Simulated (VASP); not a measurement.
A run of VASP 6.6.1:

File INCAR:

```
SYSTEM = PRu
PREC = Accurate
ENCUT = 520
EDIFF = 1E-6
ISMEAR = 0
SIGMA = 0.1
LREAL = .FALSE.
LASPH = .TRUE.
NELM = 100
ALGO = Fast
ISIF = 2
LWAVE = .FALSE.
LCHARG = .FALSE.
GGA = PE
NBANDS = 48
```

KPOINTS

```
Automatic mesh
0
G
  4 6 4
  0 0 0
```

Contents of POSCAR:

```
PRu
1.0
    5.5333871800      0.0000000000      0.0000000000
    0.0000000000      3.1849343800      0.0000000000
    0.0000000000      0.0000000000      6.1312627800
P Ru
4 4
Direct
    0.6897115700      0.2500000000      0.0658552800
    0.3102884300      0.7500000000      0.9341447400
    0.1897115700      0.2500000000      0.4341447100
    0.8102884300      0.7500000000      0.5658552600
    0.4860591900      0.2500000000      0.7071238800
    0.5139408100      0.7500000000      0.2928761200
    0.9860591900      0.2500000000      0.7928761200
    0.0139408100      0.7500000000      0.2071238800
```

Potentials or basis: VASP PAW PBE potentials, release 64 (P, Ru_pv).

Command:

```sh
$ cat potpaw_PBE.64/P/POTCAR potpaw_PBE.64/Ru_pv/POTCAR > POTCAR
$ mpirun -np 1 vasp_std > vasp.out
```

Hardware: 1 thread of Intel(R) Xeon(R) Platinum 8488C (Sapphire Rapids) (shared host).

Task: Estimate the wall time of this run.

Result: It took 2.6 min on 1 thread of Intel(R) Xeon(R) Platinum 8488C (Sapphire Rapids), with other jobs on the host, peak memory 0.29 GiB. Counts: scf iterations 17, k points 36.
